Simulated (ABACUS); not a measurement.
Runs of ABACUS 3.10.1 on TiSe2. It takes space group P-3m1 (No. 164, trigonal). Conventional cell: a = 3.536 Å, b = 3.536 Å, c = 6.004 Å, α = 90.00°, β = 90.00°, γ = 120.00°. Se (site symmetry 3m) has 3 Ti at 2.55 Å as nearest neighbours. Ti (site symmetry -3m) has 6 Se at 2.55 Å as nearest neighbours. 

```tsv
task	level	potentials or basis	k mesh	SCF threshold on the density	eigensolver	symmetry key	path	points for each segment of the path	gap on the mesh (eV)	pressure (GPa)	V0 of scaled cells (Å³/atom)	B0 (GPa)	largest force (eV/Å)
equation of state	LDA	PseudoDojo NC SR 0.4.1 LDA stringent, plane waves	7 × 7 × 4	1e-08	dav	1	-	-	-	-	20.48	(a)	-
equation of state	PBE	PseudoDojo NC SR 0.5 PBE stringent, TZDP LCAO (the cutoffs set its grid)	8 × 8 × 5	1e-07	genelpa	1	-	-	-	-	22.16	(c)	-
single point	LDA	PseudoDojo NC SR 0.4.1 LDA stringent, plane waves	7 × 7 × 4	1e-08	dav	1	-	-	none	(b)	-	-	0.26
single point	PBE	PseudoDojo NC SR 0.5 PBE stringent, TZDP LCAO (the cutoffs set its grid)	8 × 8 × 5	1e-07	genelpa	1	-	-	none	2.0	-	-	0.13
```

Alike in all rows: no spin polarisation; cell as given; cutoff (eV) 1429; smearing fermi-dirac 0.05 eV.

Fill in the values left out.

(a) 94; (b) -4.8; (c) 79.

Caveats: the cell was scaled at fixed shape and fractional positions, which overstates the stiffness of a crystal with free parameters, most of all of layers and chains (some runs); the atomic orbitals were generated for these runs and aren't a published set (some runs); this functional lacks dispersion, which binds the layers, so the pressure and a relaxed spacing across them are unreliable (some runs); the basis of atomic orbitals isn't converged, which shifts pressures, moduli and gaps (some runs).

A k mesh can miss the band edges, and the runs leave out spin-orbit coupling on Se.

A gap of «none» marks a metal or a gap under the smearing width.

Wall times with 3 atoms in the input: PBE band structure, 14 s; LDA band structure, 42 s; PBE equation of state, 56 s; LDA equation of state, 2.1 min. They ran on 4 MPI ranks of Intel Xeon Platinum 8488C (Sapphire Rapids). Launch command of the longest: `OMP_NUM_THREADS=1 mpirun -np 4 abacus > log`. This isn't a like-for-like benchmark. The hosts were shared with other jobs, which can slow a run.
